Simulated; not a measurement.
Input and command of a calculation (plane waves; scalar-relativistic PAW potentials unless the input names others):

```yaml
crystal:
  lattice:
    - [0.0, -2.9549562759, -3.0902343149]
    - [0.0, 2.9549562759, -3.0902343149]
    - [12.1943317793, 0.0, -1.0302841206]
  atoms:
    - { symbol: S, position: [-0.1005063207, -0.1005063207, 0.625] }
    - { symbol: S, position: [-0.0171563207, -0.0171563207, 0.125] }
    - { symbol: S, position: [0.3578186793, 0.3578186793, 0.875] }
    - { symbol: S, position: [0.4411686793, 0.4411686793, 0.375] }
    - { symbol: O, position: [0.6107944877, -0.0819766629, 0.6943641153] }
    - { symbol: O, position: [0.6941444877, 0.0013733371, 0.1943641153] }
    - { symbol: O, position: [0.0244993331, 0.7172704837, 0.0556358847] }
    - { symbol: O, position: [-0.0588506669, 0.6339204837, 0.5556358847] }
    - { symbol: O, position: [0.0922454837, 0.3994743331, 0.8056358847] }
    - { symbol: O, position: [0.1755954837, 0.4828243331, 0.3056358847] }
    - { symbol: O, position: [0.3763483371, 0.0691194877, 0.9443641153] }
    - { symbol: O, position: [0.4596983371, 0.1524694877, 0.4443641153] }
basis:
  ecutwfc: 420
  ecutrho_ratio: 9
kpoints:
  mp_grid: { grid: [5, 5, 2] }
hamiltonian:
  xc: pbe
  dispersion: d4
scf:
  occupations: { method: gaussian, width: 0.05 }
output:
  forces: true
  eigenvalues: true
  stress: true
total_charge: -1
```

```bash
dft run input.yaml --threads 2 --pin off --max-ram 5120MiB --backend cpu --events-out ev --progress --plain --runs-dir out
```

Abridged log:
```
Pseudopotentials: kind: paw
Pseudopotential: S, paw, valence charge 6, recommended cutoff 420 eV (normal)
Pseudopotential: O, paw, valence charge 6, recommended cutoff 420 eV (normal)
Functional definition: PBE
Crystal: 12 atoms, lattice volume = 222.705 Å³
Basis set: ecut = 420 eV, 4347 PW (Γ), exchange–correlation on 90×90×250 points (8 copies of the dense FFT grid, shifted against one another)
Bands: 49, of which v1, the nominal top of the filled ones, is band 37 counted from 1 (36 counted from 0)
Symmetry: 1 space group operations
Space group: P1 (ITA 1), of the structure as read, at distance tolerance 6.1e-5 Å
k-points: 26 of 50 (time reversal used)
Initial density: superposition of atomic densities (neutral atoms scaled as one to the charged cell's electrons: chi_scale 0, normalization atom), corrected by the library's trained network
Initial wavefunctions: pseudopotential atomic-orbital guess
Functional: x = pbe(κ = 0.804, μ = 0.21951497), c = pbe(β = 0.06672455)
SCF iter   1: F=—  HF=-8139.014759 eV  |F-HF|=—  |Δ(HF+E_count)|=         —  Δρ=3.07e-2  dr2=2.04e0  ethr=1.77e-3  ⟨swp⟩=6.2  Hψ=6024  notcnv=0  defer=25
SCF iter   2: F=—  HF=-8138.572046 eV  |F-HF|=—  |Δ(HF+E_count)|=   4.43e-1  Δρ=1.75e-2  dr2=2.74e-1  ethr=1.77e-3  ⟨swp⟩=2.8  Hψ=2648  notcnv=0  defer=119
SCF iter   3: F=—  HF=-8138.528880 eV  |F-HF|=—  |Δ(HF+E_count)|=   4.32e-2  Δρ=7.71e-3  dr2=1.27e-1  ethr=3.75e-4  ⟨swp⟩=2.8  Hψ=2288  notcnv=0  defer=119
SCF iter   4: F=—  HF=-8138.506756 eV  |F-HF|=—  |Δ(HF+E_count)|=   2.21e-2  Δρ=3.41e-3  dr2=3.06e-2  ethr=1.73e-4  ⟨swp⟩=2.7  Hψ=2148  notcnv=0  defer=119
SCF iter   5: F=—  HF=-8138.498421 eV  |F-HF|=—  |Δ(HF+E_count)|=   8.34e-3  Δρ=9.89e-4  dr2=2.51e-3  ethr=4.20e-5  ⟨swp⟩=2.6  Hψ=1982  notcnv=0  defer=119
SCF iter   6: F=—  HF=-8138.497938 eV  |F-HF|=—  |Δ(HF+E_count)|=   4.82e-4  Δρ=3.15e-4  dr2=2.69e-4  ethr=3.44e-6  ⟨swp⟩=2.5  Hψ=1878  notcnv=0  defer=119
SCF iter   7: F=—  HF=-8138.497925 eV  |F-HF|=—  |Δ(HF+E_count)|=   1.30e-5  Δρ=1.20e-4  dr2=4.30e-5  ethr=3.69e-7  ⟨swp⟩=2.5  Hψ=1991  notcnv=0  defer=119
SCF iter   8: F=—  HF=-8138.498002 eV  |F-HF|=—  |Δ(HF+E_count)|=   7.62e-5  Δρ=5.44e-5  dr2=7.06e-6  ethr=5.90e-8  ⟨swp⟩=2.3  Hψ=2038  notcnv=0  defer=119
SCF iter   9: F=—  HF=-8138.498000 eV  |F-HF|=—  |Δ(HF+E_count)|=   1.35e-6  Δρ=2.08e-5  dr2=1.00e-6  ethr=9.68e-9  ⟨swp⟩=2.5  Hψ=1760  notcnv=0  defer=119
SCF iter  10: F=—  HF=-8138.498000 eV  |F-HF|=—  |Δ(HF+E_count)|=   1.09e-7  Δρ=6.56e-6  dr2=1.06e-7  ethr=1.37e-9  ⟨swp⟩=2.7  Hψ=1960  notcnv=0  defer=119
SCF iter  11: F=-8138.498000 eV  HF=-8138.498000 eV  |F-HF|=4.43e-9  |Δ(HF+E_count)|=   8.49e-9  Δρ=1.97e-6  dr2=7.70e-9  ethr=1.37e-10  ⟨swp⟩=12.2  Hψ=5603  notcnv=0
SCF 1 converged in 11 iterations: F = -8138.498000 eV  dr2 = 7.70e-9
SCF converged after 11 iterations
Free energy (F): -8138.498000 eV
Harris-Foulkes:  -8138.498000 eV  (|F-HF|=4.43e-9)
Internal energy: -8138.490416 eV  (E = F + TS)
E sigma→0 (E₀):  -8138.494208 eV
Entropy (-TS):   -0.007584 eV (-0.632 meV/atom)
Fermi energy:    3.036825 eV
  E_disp       = -1.440390  (pairwise vdW)
--- Forces (eV/Å), atoms counted from 1 ---
  atom   1  S      0.00008306    -0.00075314    -1.19418814
  atom   2  S      0.00103651    -0.22780161    -0.94185402
  atom   3  S     -0.13472557     0.01137853    -1.45021301
  atom   4  S     -0.01434058     0.00040159    -1.18644778
  atom   5  O      0.44430448     0.42855284     0.59587315
  atom   6  O      0.47859871     0.56962894     0.62134480
  atom   7  O      0.14503522    -0.39429513     1.21349492
  atom   8  O     -0.44408920    -0.42671155     0.59646323
  atom   9  O     -0.46068511     0.44988162     0.67433006
  atom  10  O     -0.43640835     0.42038713     0.59113435
  atom  11  O     -0.03097463    -0.40746935    -0.11765189
  atom  12  O      0.45216087    -0.42317981     0.59770739
--- Stress (GPa, compression-positive) ---
        2.828098      -0.066553       1.124527
       -0.066553       1.834197       0.204023
        1.124527       0.204022       2.719607
  P = ⅓ Tr σ = 2.4606 GPa (24.606 kbar)
```

Apart from outputs and empty bands, the input differs from a reference run on usual settings in basis.ecutrho_ratio: not typed → 9; total_charge: not typed → -1; hamiltonian.dispersion: "d3bj" → "d4". The reference, at the same geometry (not necessarily relaxed), gave pressure 0.60 GPa, largest force 0.879 eV/Å, gap on the mesh 2.63 eV. This run converged in 11 SCF iterations (reference: 10) with a total energy on another zero, pressure 2.46 GPa (with the neutralising background of the charged cell), largest force 1.457 eV/Å, no gap on the mesh.

Time: 18 s on 2 threads of Arm Neoverse V1, on a shared host, peak memory 0.68 GiB.